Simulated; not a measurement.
# TaRu (P4/mmm): reference runs

How does TaRu come out in PBEsol? The cell is run as given and disturbed, then over a range of volumes.

Everything below comes from runs of the program. Logs are shortened: lines on timing, memory, paths and dates and some standing lists are left out, and cuts for length are marked.

### Step 1. Starting point

Symmetry: P4/mmm, No. 123, tetragonal system. Conventional cell: a = 3.053 Å, b = 3.053 Å, c = 3.389 Å, α = 90.00°, β = 90.00°, γ = 90.00°. Ta (site symmetry 4/mmm) has 8 Ru at 2.74 Å and 4 Ta at 3.05 Å as nearest neighbours. Ru (site symmetry 4/mmm) has 8 Ta at 2.74 Å and 4 Ru at 3.05 Å as nearest neighbours.

### Step 2. Single point, PBEsol

Contents of input.yaml:

```yaml
crystal:
  lattice:
    - [3.053, 0.0, 0.0]
    - [0.0, 3.053, 0.0]
    - [0.0, 0.0, 3.389]
  atoms:
    - { symbol: Ta, position: [0.5, 0.5, 0.5] }
    - { symbol: Ru, position: [0.0, 0.0, 0.0] }
hamiltonian:
  xc: pbesol
  pseudopotentials: { kind: paw }
kpoints:
  mp_grid: { grid: [9, 9, 8] }
scf:
  occupations: { method: fermi_dirac, width: 0.05 }
output:
  forces: true
  stress: true
  eigenvalues: true
```

Potentials or basis: built-in PAW.

The run is started by

```console
dft run input.yaml --threads 2 --pin off --max-ram 5632MiB --backend cpu --events-out ev --progress --plain --runs-dir out
```

Log:

```text
Warning: RAYON_NUM_THREADS=2 ignored (pool sized by the plan → 2); use --threads N
Engine: dft, x86_64-unknown-linux-gnu
Pseudopotentials: kind: paw
Pseudopotential: Ta, paw, valence charge 13, recommended cutoff 420 eV (normal), Ta.paw
Pseudopotential: Ru, paw, valence charge 16, recommended cutoff 420 eV (normal), Ru.paw
Functional definition: PBEsol
  exchange = pbesol_x
  correlation = pbesol_c
Crystal: 2 atoms, lattice volume = 31.588 Å³
Basis set: ecut = 420 eV, 643 PW (Γ), exchange–correlation on 48×48×48 points (8 copies of the dense FFT grid, shifted against one another)
Bands: 19, of which v1, the nominal top of the filled ones, is band 15 counted from 1 (14 counted from 0)
Symmetry: 16 space group operations
Space group: P4/mmm (ITA 123), of the structure as read, at distance tolerance 3.2e-5 Å
k-points: 75 of 648
Non-local potential: Ta, projectors of the file, l = 0: 3, l = 1: 2, l = 2: 2, l = 3: 1
Non-local potential: Ru, projectors of the file, l = 0: 3, l = 1: 2, l = 2: 2, l = 3: 1
PAW form: soft (Blöchl's): semilocal exchange-correlation on the pseudo side does not see the compensation charge
PAW frozen core: Ta, regenerated for the run's functional, and the local potential with it (the file was generated under x = pbe(κ = 0.804, μ = 0.2195149727645171), c = pbe(β = 0.06672455060314922))
PAW frozen core: Ru, regenerated for the run's functional, and the local potential with it (the file was generated under x = pbe(κ = 0.804, μ = 0.2195149727645171), c = pbe(β = 0.06672455060314922))
PAW one-centre angular grid: Ta, 590 points (default); XC on 64 Gauss nodes
PAW one-centre angular grid: Ru, 590 points (default); XC on 64 Gauss nodes
Initial density: superposition of atomic densities (neutral atoms: chi_scale 0, normalization atom), corrected by the library's trained network
Initial wavefunctions: pseudopotential atomic-orbital guess
Functional: x = pbesol(κ = 0.804, μ = 0.12345679012345678), c = pbesol(β = 0.046)
SCF iter   1: F=—  HF=-15623.585430 eV  |F-HF|=—  |Δ(HF+E_count)|=         —  Δρ=1.03e-2  dr2=4.14e-2  ethr=1.77e-3  ⟨swp⟩=5.5  Hψ=6119  notcnv=0
preconditioner: auto → none  [metal: Δε(μ)=0.016 eV  Ē_g=5.567 eV  σ=0.050 eV  W_gap=0.08  n_scr=6 (ndim 8)  ℏωp=23.8 eV  f_vac=0.000  D(μ)=2.62/eV (n_scr^D=28)  sad-step TF]
SCF iter   2: F=—  HF=-15623.582191 eV  |F-HF|=—  |Δ(HF+E_count)|=   3.24e-3  Δρ=5.66e-3  dr2=1.45e-2  ethr=1.43e-4  ⟨swp⟩=1.5  Hψ=2131  notcnv=0
SCF iter   3: F=—  HF=-15623.580405 eV  |F-HF|=—  |Δ(HF+E_count)|=   1.79e-3  Δρ=7.92e-4  dr2=2.23e-4  ethr=4.99e-5  ⟨swp⟩=1.2  Hψ=1446  notcnv=0
SCF iter   4: F=—  HF=-15623.580370 eV  |F-HF|=—  |Δ(HF+E_count)|=   3.42e-5  Δρ=1.29e-4  dr2=2.35e-6  ethr=7.70e-7  ⟨swp⟩=2.1  Hψ=2373  notcnv=0
SCF iter   5: F=—  HF=-15623.580392 eV  |F-HF|=—  |Δ(HF+E_count)|=   2.14e-5  Δρ=1.80e-5  dr2=1.30e-7  ethr=8.12e-9  ⟨swp⟩=2.0  Hψ=2511  notcnv=0
SCF iter   6: F=-15623.580392 eV  HF=-15623.580392 eV  |F-HF|=1.66e-9  |Δ(HF+E_count)|=   4.58e-8  Δρ=4.40e-6  dr2=2.64e-9  ethr=3.45e-10  ⟨swp⟩=4.1  Hψ=5032  notcnv=0
the search or the solves at the SCF's close seem to have found levels that the self-consistency loop had missed (the run counts 1). By its estimate they hold under 1e-12 electrons; where the run keeps them, the occupations were computed again with them
SCF 1 converged in 6 iterations: F = -15623.580392 eV  dr2 = 2.64e-9
SCF converged after 6 iterations
Free energy (F): -15623.580392 eV
Harris-Foulkes:  -15623.580392 eV  (|F-HF|=1.66e-9)
Internal energy: -15623.559249 eV  (E = F + TS)
E sigma→0 (E₀):  -15623.569820 eV
Entropy (-TS):   -0.021143 eV (-10.572 meV/atom)
Fermi energy:    21.318346 eV
--- Per-component energies (eV) ---
  E_band       = -175.112859
  E_kinetic    = 880.053469
  E_local      = -1926.591772  (includes V_loc(G=0)·N_el)
  E_nonlocal   = 361.817041
  E_hartree    = 644.935752
  E_xc         = -406.573330
  E_vxc        = -442.624241  (∫ρ·V_xc dr)
  E_paw        = -11671.953167  (= ΣΔE_a)
  E_vpaw       = -337.638638  (= ΣTr[D̂ρ^β])
  E_aug_tail   = -0.000046  (compensation charges beyond the density's cutoff)
  E_ewald      = -3505.714138
  E_core_change = 0.466942  (= ΣΔE_core)
  E_smearing   = -0.021143  (= −TS)
  E_closure    = -0.000000  (closes the sum)
  Σ components = -15623.580392   (vs F -15623.580392, Δ=0.00e0)
--- Forces (eV/Å), atoms counted from 1 ---
  atom   1  Ta     0.00000000     0.00000000     0.00000000
  atom   2  Ru    -0.00000000    -0.00000000     0.00000000
  max |Σ_I F_I| component: 2.19e-29 eV/Å
--- Stress (GPa, compression-positive) ---
       -5.353265       0.000000       0.000000
        0.000000      -5.353265       0.000000
        0.000000       0.000000      -4.477426
  P = ⅓ Tr σ = -5.0613 GPa (-50.613 kbar)
--- Band table (eV; the first three rows and the last of 75) ---
  k-point 0: bands = ["-51.5863", "-47.0537", "-21.6149", "-21.5602", "-21.5602", "-13.4796", "-13.3430", "-13.3430", "12.5959", "15.4173", "15.6421", "18.9209", "18.9209", "19.7802", "21.7298", "23.0699", "25.6244", "25.7370", "25.7370"]
  k-point 1: bands = ["-51.5856", "-47.0535", "-21.6198", "-21.5585", "-21.5585", "-13.5092", "-13.3447", "-13.3447", "12.8968", "15.6211", "15.7919", "18.9672", "18.9672", "19.8627", "21.3760", "23.0194", "24.9540", "24.9540", "25.4484"]
  k-point 2: bands = ["-51.5838", "-47.0532", "-21.6318", "-21.5545", "-21.5545", "-13.5802", "-13.3489", "-13.3489", "13.7384", "16.1219", "16.2280", "19.1120", "19.1120", "20.0812", "20.4886", "22.6903", "23.6133", "23.6133", "25.0122"]
  k-point 74: bands = ["-51.5581", "-47.0094", "-21.6910", "-21.6896", "-21.6239", "-13.7410", "-13.7380", "-13.5860", "17.4273", "17.6029", "17.8594", "18.3208", "18.6313", "18.6619", "20.9021", "21.6670", "24.9805", "26.0631", "29.0844"]
```

It took 1.8 s on 2 threads of AMD EPYC 7R43 (Zen 3), shared host; peak memory 0.4 GiB.

Results:

```yaml
Free_energy: -15623.5804 eV
Pressure: -5.1 GPa
Band_gap_on_the_k_mesh: none (metal or under the smearing width)
```

Caveat: the PAW data sets come from PBE, with cores solved anew for the run's functional, which leaves a small shift of forces and pressure. Spin-orbit coupling is left out, which matters for the levels of Ta.

### Step 3. Single point, PBEsol (atoms moved at random, drawn with an rms of 0.05 Å)

Edit input.yaml of step 2 so:

```diff
@@ -6,4 +6,4 @@
   atoms:
-    - { symbol: Ta, position: [0.5, 0.5, 0.5] }
-    - { symbol: Ru, position: [0.0, 0.0, 0.0] }
+    - { symbol: Ta, position: [0.501836, 0.508851, 0.484681] }
+    - { symbol: Ru, position: [0.001017, -0.006649, -0.003592] }
 hamiltonian:
```

Potentials or basis: built-in PAW.

The run is started by

```console
dft run input.yaml --threads 2 --pin off --max-ram 5632MiB --backend cpu --events-out ev --progress --plain --runs-dir out
```

Run time: 8.6 s. Hardware: 2 threads of AMD EPYC 7R43 (Zen 3), shared host; peak memory 0.54 GiB.

Results (log left out):

```yaml
Free_energy: -15623.5711 eV
Pressure: -4.8 GPa
Largest_force: 0.301 eV/Å
Band_gap_on_the_k_mesh: none (metal or under the smearing width)
```

Forces in eV/Å, atoms in the order of the input:
```
Ta  -0.012 -0.234  0.189
Ru   0.012  0.234 -0.189
```

Stress tensor (GPa, compression positive):
```
-4.98  0.01  0.00
 0.01 -5.14 -0.03
 0.00 -0.03 -4.21
```

Levels at points of the mesh, in eV from the Fermi level:
```
            k point  band 12  band 13  band 14  band 15  band 16  band 17
 (0.00, 0.00, 0.00)    -2.40    -2.39    -1.54     0.41     1.73     4.30
(0.00, 0.00, -0.50)    -2.60    -1.86    -1.77    -0.89    -0.01     0.80
```

Caveat: the PAW data sets come from PBE, with cores solved anew for the run's functional, which leaves a small shift of forces and pressure. Spin-orbit coupling is left out, which matters for the levels of Ta.

### Step 4. Single point, PBEsol, 14.85 Å³/atom (volume scaled by 0.94)

Contents of input.yaml:

```yaml
crystal:
  lattice:
    - [2.9906763899, 0.0, 0.0]
    - [0.0, 2.9906763899, 0.0]
    - [0.0, 0.0, 3.3198173224]
  atoms:
    - { symbol: Ta, position: [0.5, 0.5, 0.5] }
    - { symbol: Ru, position: [0.0, 0.0, 0.0] }
hamiltonian:
  xc: pbesol
  pseudopotentials: { kind: paw }
kpoints:
  mp_grid: { grid: [9, 9, 8] }
scf:
  occupations: { method: fermi_dirac, width: 0.05 }
output:
  forces: true
  stress: true
  eigenvalues: true
```

The run is started by

```console
dft run input.yaml --threads 2 --pin off --max-ram 5632MiB --backend cpu --events-out ev --progress --plain --runs-dir out
```

It took 1.4 s on 2 threads of AMD EPYC 7R43 (Zen 3), shared host; peak memory 0.38 GiB.

Results (log left out):

```
Free energy            : -15623.5405 eV
Pressure               : 12.8 GPa
Band gap on the k mesh : none (metal or under the smearing width)
```

Caveat: the PAW data sets come from PBE, with cores solved anew for the run's functional, which leaves a small shift of forces and pressure.

### Step 5. Single point, PBEsol, 15.16 Å³/atom (volume scaled by 0.96)

Edit input.yaml of step 4 so:

```diff
@@ -2,5 +2,5 @@
   lattice:
-    - [2.9906763899, 0.0, 0.0]
-    - [0.0, 2.9906763899, 0.0]
-    - [0.0, 0.0, 3.3198173224]
+    - [3.0117381852, 0.0, 0.0]
+    - [0.0, 3.0117381852, 0.0]
+    - [0.0, 0.0, 3.343197088]
   atoms:
@@ -19 +19,5 @@
   eigenvalues: true
+  write_density: true
+  write_potential: true
+  elf: true
+  volumetric_format: npy
```

The run is started by

```console
dft run input.yaml --threads 2 --pin off --max-ram 5632MiB --backend cpu --events-out ev --progress --plain --runs-dir out
```

Run time: 2 s. Hardware: 2 threads of AMD EPYC 7R43 (Zen 3), shared host; peak memory 0.4 GiB.

It converged, with:

```
Free energy            : -15623.5776 eV
Pressure               : 6.2 GPa
Band gap on the k mesh : none (metal or under the smearing width)
```

Caveat: the PAW data sets come from PBE, with cores solved anew for the run's functional, which leaves a small shift of forces and pressure.

(Part 1 of 2 ends here.)
